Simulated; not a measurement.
CaF2 (Fluorite):

```
CELL_PARAMETERS angstrom
0.00000 2.73100 2.73100
2.73100 0.00000 2.73100
2.73100 2.73100 0.00000
ATOMIC_POSITIONS crystal
Ca 0.00000 0.00000 0.00000
F 0.75000 0.75000 0.75000
F 0.25000 0.25000 0.25000
```

- Program: an electronic-structure code
- Task: relaxation of cell and atoms
- Functional: PBE
- Potentials or basis: built-in PAW
- Cutoff: 420 eV (not typed: the program's choice for these potentials)
- k mesh: 8 × 8 × 8
- Occupations: fermi-dirac, width 0.05 eV
- Spin: no spin polarisation

At the start: volume 13.58 Å³/atom.

How do energy, volume and symmetry change on relaxing?

It ends after 6 steps and the volume is 13.94 Å³/atom (+2.7 %); space group Fm-3m (No. 225, to 0.05 Å).

The path:
```tsv
step	energy change (eV)	largest force (eV/Å)	volume (Å³)
1	0.0000	0.0000	40.74
2	-0.0035	0.0000	41.63
3	-0.0032	0.0000	41.73
4	-0.0073	0.0000	41.73
5	-0.0070	0.0000	41.83
6	-0.0073	0.0000	41.83
```

Final structure:
```
Ca F
1.0
     0.00000    2.75521    2.75521
     2.75521    0.00000    2.75521
     2.75521    2.75521    0.00000
Ca F
1 2
Direct
  0.00000 0.00000 0.00000
  0.75000 0.75000 0.75000
  0.25000 0.25000 0.25000
```

Caveat: the plane-wave basis is chosen anew once the cell has moved, so the energies of steps on either side of that aren't comparable; the pressure holds a Pulay correction of +0.6 GPa for the finite cutoff.

Time and hardware: the PBE cell relaxation behind this (3 atoms in its input) took 4.1 s (wall time) on 2 threads of Arm Neoverse V1, with a peak memory of 0.29 GiB. Launch command: `dft run input.yaml --threads 2 --pin off --max-ram 5632MiB --backend cpu --events-out ev --progress --plain --runs-dir out`. The host was shared, so the time is rough. The program was a development build.
